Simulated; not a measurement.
**Si: the effect of screening**

Si:

```xyz
4
Lattice="-3.3254 3.3254 1.9224 3.3254 -3.3254 1.9224 3.3254 3.3254 -1.9224" Properties=species:S:1:pos:R:3 pbc="T T T"
Si   -2.1363    2.1363    1.9224
Si    2.1363   -2.1363    1.9224
Si    2.1363    2.1363    1.9224
Si    1.1892    1.1892    0.0000
```

This isn't the form of Si at room conditions, which is diamond.

Alike in all runs:

- Program: an electronic-structure code
- Task: single point
- Functional: HSE06 form with a typed share of exact exchange
- Potentials or basis: built-in PAW
- Cutoff: 420 eV (not typed: the program's choice for these potentials)
- k mesh: 4 × 4 × 4
- Occupations: fermi-dirac, width 0.05 eV
- Spin: no spin polarisation
- Screening (1/Å): 0.3
- Share of exact exchange: 0.25

Question: One run gave: gap on the mesh 0.83 eV; pressure 0.0 GPa. Which screening did it use?
A. 0.2
B. 0.1
C. 0.3
D. 0.15

Answer: A.

```csv
screening,gap on the mesh (eV),pressure (GPa)
0.1,1.08,-0.1
0.15,0.94,0.0
0.2,0.83,0.0
0.3,0.66,0.2
```

Caveats: all runs use coarse meshes; the PAW data sets come from PBE, with cores solved anew for the run's functional, which leaves a small shift of forces and pressure; the thresholds are loose for stress.

A k mesh can miss the band edges.

Run times: 4 timed runs behind this (inputs of 4 atoms) needed 9.9 to 10 s of wall time each, on 2 threads of Arm Neoverse V2. Launch command: `dft run input.yaml --threads 2 --pin off --max-ram 5632MiB --backend cpu --events-out ev --progress --plain --runs-dir out`. The hosts were shared, so the times are rough. The program was a development build.
